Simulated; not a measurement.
The system is LaSi3Rh.

```
La Rh Si
1.0
    -2.13487    2.13487    4.93463
     2.13487   -2.13487    4.93463
     2.13487    2.13487   -4.93463
La Rh Si
1 1 3
Direct
  0.99950 0.99950 0.00000
  0.65453 0.65453 0.00000
  0.76202 0.26202 0.50000
  0.26202 0.76202 0.50000
  0.41193 0.41193 0.00000
```

The cell is a database's computed one.

```yaml
Program: an electronic-structure code
Task: relaxation of cell and atoms
Functional: PBEsol
Dispersion: D4
Potentials_or_basis: built-in PAW
Cutoff: "420 eV (not typed: the program's choice for these potentials)"
k_mesh: 9 × 9 × 9
Occupations: fermi-dirac, width 0.05 eV
Spin: no spin polarisation
```

At the start: volume 17.99 Å³/atom.

Task: Where does the relaxation end?

Result: It ends after 6 steps and the volume is 17.26 Å³/atom (-4.1 %); space group I4mm (No. 107, to 0.05 Å).

The path:
| step | energy change (eV) | largest force (eV/Å) | volume (Å³) |
| --- | --- | --- | --- |
| 1 | 0.0000 | 0.1169 | 89.96 |
| 2 | -0.0565 | 0.0831 | 85.41 |
| 3 | -0.0607 | 0.0239 | 86.39 |
| 4 | -0.0608 | 0.0265 | 86.34 |
| 5 | -0.0608 | 0.0030 | 86.32 |
| 6 | -0.0601 | 0.0027 | 86.32 |

Final structure:
```
La Rh Si
1.0
    -2.10532    2.10532    4.86860
     2.10532   -2.10532    4.86860
     2.10532    2.10532   -4.86860
La Rh Si
1 1 3
Direct
  0.00042 0.00042 0.00000
  0.65335 0.65335 0.00000
  0.76237 0.26237 0.50000
  0.26237 0.76237 0.50000
  0.41149 0.41149 0.00000
```

Caveat: the plane-wave basis is chosen anew once the cell has moved, so the energies of steps on either side of that aren't comparable; the PAW data sets come from PBE, with cores solved anew for the run's functional, which leaves a small shift of forces and pressure.

The PBEsol+D4 cell relaxation behind this (5 atoms in its input) took 56 s of wall time on 2 threads of Intel Xeon Platinum 8259CL (Skylake/Cascade Lake), with a peak memory of 0.54 GiB. Launch command: `dft run input.yaml --threads 2 --pin off --max-ram 5632MiB --backend cpu --events-out ev --progress --plain --runs-dir out`. The host was shared, and the program was a development build.
